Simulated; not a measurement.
Density of states of NaNiO₂ (C2/m, a = 5.352 Å, b = 2.831 Å, c = 5.517 Å, α = 90.00°, β = 110.77°, γ = 90.00°), in states per eV and primitive cell, averaged over bins of 0.3 eV. Method: DFT PBEsol, scalar-relativistic, plane waves, PAW.

Settings: cutoff 420 eV, Γ-centred mesh 16×16×8 on the computed 4-atom cell, Gaussian smearing of 0.10 eV; collinear spin from starting moments 0 0.77 0.13 0.13 μB.

The cell is relaxed at this level. The states (both spins) are summed by tetrahedra on a 24×24×12 mesh at the self-consistent density. Energies are bin centres; the table starts no lower than −8 eV and ends at 6 eV, or lower where the solved bands end.

It is a metal at this level.

| E − E_F (eV) | total | O 2p up | Ni 3d up | Ni 3d down | O 2p down | O 2s up | O 2s down | Na 3s up |
| --- | --- | --- | --- | --- | --- | --- | --- | --- |
| -7.20 | 0.27 | 0.17 | 0.04 | 0.00 | 0.02 | 0.00 | 0.00 | 0.00 |
| -6.90 | 1.17 | 0.48 | 0.14 | 0.08 | 0.32 | 0.01 | 0.01 | 0.01 |
| -6.60 | 1.89 | 0.72 | 0.25 | 0.14 | 0.56 | 0.02 | 0.01 | 0.03 |
| -6.30 | 2.70 | 1.01 | 0.45 | 0.23 | 0.76 | 0.02 | 0.02 | 0.04 |
| -6.00 | 4.08 | 1.68 | 0.69 | 0.38 | 1.08 | 0.03 | 0.02 | 0.02 |
| -5.70 | 4.18 | 1.14 | 0.65 | 0.44 | 1.70 | 0.03 | 0.04 | 0.01 |
| -5.40 | 2.49 | 0.68 | 0.40 | 0.48 | 0.83 | 0.01 | 0.01 | 0.01 |
| -5.10 | 2.99 | 1.05 | 0.62 | 0.38 | 0.81 | 0.01 | 0.01 | 0.01 |
| -4.80 | 3.14 | 1.07 | 0.60 | 0.38 | 0.97 | 0.03 | 0.01 | 0.01 |
| -4.50 | 3.33 | 0.77 | 0.40 | 0.71 | 1.32 | 0.02 | 0.02 | 0.01 |
| -4.20 | 1.89 | 0.78 | 0.28 | 0.19 | 0.56 | 0.01 | 0.01 | 0.00 |
| -3.90 | 2.59 | 0.70 | 0.28 | 0.37 | 1.15 | 0.01 | 0.01 | 0.00 |
| -3.60 | 2.19 | 0.84 | 0.25 | 0.26 | 0.76 | 0.01 | 0.01 | 0.01 |
| -3.30 | 2.37 | 0.86 | 0.20 | 0.22 | 1.00 | 0.01 | 0.01 | 0.01 |
| -3.00 | 2.17 | 0.76 | 0.15 | 0.18 | 1.00 | 0.00 | 0.01 | 0.01 |
| -2.70 | 1.78 | 0.62 | 0.09 | 0.13 | 0.88 | 0.00 | 0.00 | 0.01 |
| -2.40 | 2.13 | 0.30 | 1.23 | 0.07 | 0.49 | 0.01 | 0.00 | 0.00 |
| -2.10 | 3.48 | 0.46 | 2.88 | 0.02 | 0.05 | 0.01 | 0.00 | 0.00 |
| -1.80 | 4.71 | 0.61 | 1.79 | 1.97 | 0.25 | 0.00 | 0.01 | 0.01 |
| -1.50 | 5.14 | 0.57 | 1.36 | 2.69 | 0.43 | 0.00 | 0.01 | 0.01 |
| -1.20 | 3.41 | 0.28 | 0.47 | 2.02 | 0.58 | 0.00 | 0.00 | 0.00 |
| -0.90 | 1.86 | 0.08 | 0.12 | 1.12 | 0.49 | 0.01 | 0.00 | 0.01 |
| -0.60 | 2.16 | 0.85 | 0.95 | 0.17 | 0.10 | 0.04 | 0.00 | 0.02 |
| -0.30 | 1.08 | 0.53 | 0.52 | 0.00 | 0.00 | 0.02 | 0.00 | 0.01 |
| 0.00 | 0.41 | 0.20 | 0.19 | 0.00 | 0.00 | 0.01 | 0.00 | 0.01 |
| 0.30 | 2.63 | 0.95 | 0.94 | 0.40 | 0.17 | 0.06 | 0.03 | 0.02 |
| 0.60 | 3.05 | 0.31 | 0.26 | 1.49 | 0.83 | 0.01 | 0.07 | 0.00 |
| 0.90 | 3.00 | 0.28 | 0.21 | 1.34 | 1.06 | 0.00 | 0.05 | 0.00 |
| 1.20 | 0.76 | 0.00 | 0.00 | 0.37 | 0.37 | 0.00 | 0.01 | 0.00 |
| 1.50 | 0.31 | 0.00 | 0.00 | 0.14 | 0.16 | 0.00 | 0.00 | 0.00 |
| 1.80 | 0.00 | 0.00 | 0.00 | 0.00 | 0.00 | 0.00 | 0.00 | 0.00 |
| 2.10 | 0.00 | 0.00 | 0.00 | 0.00 | 0.00 | 0.00 | 0.00 | 0.00 |
| 2.40 | 0.00 | 0.00 | 0.00 | 0.00 | 0.00 | 0.00 | 0.00 | 0.00 |
| 2.70 | 0.00 | 0.00 | 0.00 | 0.00 | 0.00 | 0.00 | 0.00 | 0.00 |
| 3.00 | 0.00 | 0.00 | 0.00 | 0.00 | 0.00 | 0.00 | 0.00 | 0.00 |
| 3.30 | 0.00 | 0.00 | 0.00 | 0.00 | 0.00 | 0.00 | 0.00 | 0.00 |
| 3.60 | 0.03 | 0.00 | 0.00 | 0.00 | 0.00 | 0.01 | 0.00 | 0.01 |
| 3.90 | 0.07 | 0.00 | 0.00 | 0.00 | 0.00 | 0.01 | 0.01 | 0.02 |
| 4.20 | 0.10 | 0.01 | 0.00 | 0.00 | 0.00 | 0.02 | 0.01 | 0.03 |
| 4.50 | 0.14 | 0.01 | 0.00 | 0.00 | 0.01 | 0.02 | 0.02 | 0.04 |
| 4.80 | 0.18 | 0.01 | 0.00 | 0.00 | 0.01 | 0.02 | 0.02 | 0.05 |
| 5.10 | 0.24 | 0.02 | 0.00 | 0.00 | 0.02 | 0.02 | 0.02 | 0.07 |
| 5.40 | 0.32 | 0.03 | 0.00 | 0.00 | 0.03 | 0.03 | 0.03 | 0.09 |
| 5.70 | 0.38 | 0.03 | 0.00 | 0.00 | 0.03 | 0.03 | 0.03 | 0.12 |

The columns after the total are the main Löwdin projections on the occupied valence shells of the potentials; 3 others are left out. The rest of the total lies in those, in shells that are empty in the free atom, which aren't projected, and between the atoms.

The cell holds one magnetic atom, so it can only be ferromagnetic; an antiferromagnetic order may lie lower.

Only this magnetic start was tried.

Cost: 1 run of about 8 core-minutes, on AMD EPYC (Zen 3) (shared hosts).